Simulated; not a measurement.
Calculated 37Cl NMR of the central transition for SnH8N2Cl6

Cell: a computed structure from the Materials Project (it need not be an observed phase), atoms as given.

Space group Fm-3m (No. 225); a = 9.9890 Å.

| site | Wyckoff | site symmetry | x | y | z |
| --- | --- | --- | --- | --- | --- |
| Sn | 4a | m-3m | 0.0000 | 0.0000 | 0.0000 |
| H | 32f | .3m | 0.1907 | 0.3093 | 0.1907 |
| N | 8c | -43m | 0.2500 | 0.2500 | 0.2500 |
| Cl | 24e | 4m.m | 0.5000 | 0.2449 | 0.5000 |

One atom of each set is listed; the run and its k-mesh use a cell of 17 atoms with edges of 7.06, 7.06, 7.06 Å.

All values are calculated (DFT, r2SCAN, plane waves and PAW, scalar-relativistic, 500 eV cutoff, Γ-centred 5×5×5 k-points, Fermi–Dirac smearing 0.02 eV), not measured.

37Cl has I = 3/2 and Q = -63.93 mb (Pyykkö 2018); at 21.1 T its Larmor frequency is ν₀ = 73.4 MHz. Only the quadrupole interaction is simulated: positions count from each site's isotropic chemical shift, and shift anisotropy, dipolar and J coupling are left out.

(1) Give C_Q, η, the quadrupolar product P_Q = |C_Q|(1 + η²/3)^½, the second-order isotropic shift and the breadth of the pattern (static powder) for each Cl site.

Answers

(1) 

```
site     first shell  C_Q (MHz)     η  P_Q (MHz)  δ_QIS (ppm)  breadth (kHz)
  Cl  1 Sn at 2.45 Å      -24.9  0.00       24.9        -2869           1096
```

δ_QIS = −(ν_Q²/30ν₀²)[I(I+1) − 3/4](1 + η²/3) × 10⁶ ppm with ν_Q = 3|C_Q|/[2I(2I−1)]; it falls as 1/B₀² in ppm, and the breadth as 1/B₀ in kHz.

An axis of threefold or higher order runs through Cl, so V_zz lies along it and η is zero.

With ν_Q/ν₀ up to 0.17, terms beyond second order are no longer negligible.

Without spin–orbit coupling (the program notes it for Sn) the gradients can shift by some per cent, and by up to a factor of two, as the program warns.

The run behind this (17 atoms in its input) took 34 s of wall time on one thread of Arm Neoverse V1. Command: `dft run input.yaml --threads 1 --pin off --max-ram 2560MiB --backend cpu --events-out ev --progress --plain --runs-dir out`. The host was shared, and the program was a development build.
